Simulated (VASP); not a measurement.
TaIn2S2 in VASP: convergence with ENCUT

Slab: TaIn2S2, a slab with vacuum.

```xyz
5
Lattice="3.3158 0.0000 0.0000 -1.6579 2.8715 0.0000 0.0000 0.0000 23.8304" Properties=species:S:1:pos:R:3 pbc="T T T"
In    1.6579    0.9572    7.5000
In    1.6579    0.9572   16.3304
S     1.6579    0.9572   10.3620
S     1.6579    0.9572   13.4684
Ta    0.0000    0.0000   11.9152
```

| Quantity | Value |
| --- | --- |
| Program | VASP 6.6.1 |
| Task | single point |
| Functional | PBE |
| Potentials or basis | VASP PAW PBE potentials, release 64 (In_d, S, Ta_pv) |
| Cutoff | 200 eV |
| k mesh | 7 × 7 × 1 |
| Occupations | gaussian, width 0.02 eV |
| Spin | no spin polarisation |

These are the settings of the first run; the series varies ENCUT, with any setting tied to it.

Hardware: 1 thread of Intel(R) Xeon(R) 6975P-C (Granite Rapids), on a shared host.

Task: The values tried are 200 eV, 250 eV, 300 eV, 350 eV, 400 eV, 450 eV, 500 eV, 600 eV, 800 eV, loosest first. From which on does the largest force stay within 0.005 eV/Å of the tightest run that finished?

Result: From 350 eV on.

```csv
ENCUT,"energy less the tightest run, at zero smearing (meV/atom)",largest force (eV/Å),SCF cycles,CPU time (s),peak memory (GiB)
200 eV,70.15,0.439,25,13,0.16
250 eV,7.83,0.437,25,20,0.19
300 eV,3.43,0.424,25,26,0.22
350 eV,1.56,0.414,27,31,0.24
400 eV,0.52,0.413,19,32,0.29
450 eV,0.32,0.411,25,43,0.3
500 eV,0.31,0.411,25,50,0.33
600 eV,0.06,0.410,25,77,0.41
800 eV,0.00,0.410,24,120,0.57
```

Against the tightest run, the energy stays within 1 meV/atom from 400 eV on. The tightest run that finished is the yardstick and may itself not be fully converged.

The run has no spin-orbit coupling, so splittings on Ta are missing.
